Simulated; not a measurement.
Input and command of a plane-wave DFT calculation:

```yaml
crystal:
  lattice:
    - [0.0, 3.3692328053, 3.3692328053]
    - [3.3692328053, 0.0, 3.3692328053]
    - [3.3692328053, 3.3692328053, 0.0]
  atoms:
    - { symbol: Mg, position: [0.0, 0.0, 0.0] }
    - { symbol: Mg, position: [0.25, 0.25, 0.25] }
    - { symbol: Cu, position: [0.625, 0.625, 0.625] }
    - { symbol: Cu, position: [0.125, 0.625, 0.625] }
    - { symbol: Cu, position: [0.625, 0.625, 0.125] }
    - { symbol: Cu, position: [0.625, 0.125, 0.625] }
basis:
  ecutwfc: 500
kpoints:
  mp_grid: { grid: [10, 10, 10] }
hamiltonian:
  xc: r2scan
scf:
  occupations: { method: gaussian, width: 0.1 }
output:
  forces: true
  stress: true
  eigenvalues: true
relax:
  adjacent_minimum: "off"
  f_tol: 0.008
  max_steps: 50
  cell: { stress_tol: 0.08, p_target: 12.0 }
```

```bash
dft run input.yaml --threads 1 --pin off --max-ram 2560MiB --backend cpu --events-out ev --progress --plain --runs-dir out
```

Processor: Arm Neoverse V1, 1 thread, on a host shared with other jobs.

Q: Estimate time, memory and problem size.

A: About 110 s on 1 thread of Arm Neoverse V1, on a shared host, peak memory 0.67 GiB. It solves 58 bands at 47 k points (the mesh reduced by symmetry) with about 1917 plane waves (on the last cell), in 27 SCF iterations over 4 ionic steps.
